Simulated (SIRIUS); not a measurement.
LaSb:

```
La Sb
1.0
     0.00000    3.24500    3.24500
     3.24500    0.00000    3.24500
     3.24500    3.24500    0.00000
La Sb
1 1
Direct
  0.00000 0.00000 0.00000
  0.50000 0.50000 0.50000
```

```yaml
Program: SIRIUS 7.12.0
Task: single point
Functional: PBEsol
Potentials_or_basis: all-electron FP-LAPW
Cutoff: 168 eV
Basis: apw+lo standard
k_mesh: 7 × 7 × 7
Occupations: fermi-dirac, width 0.05 eV
Spin: no spin polarisation
```

On this cell: largest force zero by symmetry; band gap on the k mesh none (metal or under the smearing width).

The same run follows on a disturbed copy (atoms moved at random):

```
CELL_PARAMETERS angstrom
0.00000 3.24500 3.24500
3.24500 0.00000 3.24500
3.24500 3.24500 0.00000
ATOMIC_POSITIONS crystal
La 0.99346 0.99185 0.01629
Sb 0.49396 0.49807 0.50221
```

Task: What changes?

Result: The energy (extrapolated to zero smearing) moves by +2.7 meV/atom; largest force 0.195 eV/Å; band gap on the k mesh none (metal or under the smearing width).

Forces in eV/Å, atoms in the order of the input:
```
La  -0.090 -0.155  0.077
Sb   0.090  0.155 -0.077
```

Of two timed runs behind this (PBEsol single point; inputs of 2 atoms), the shorter took 93 s of wall time and the longer 6.3 min, on one thread of Arm Neoverse V1. The hosts were shared with other jobs.
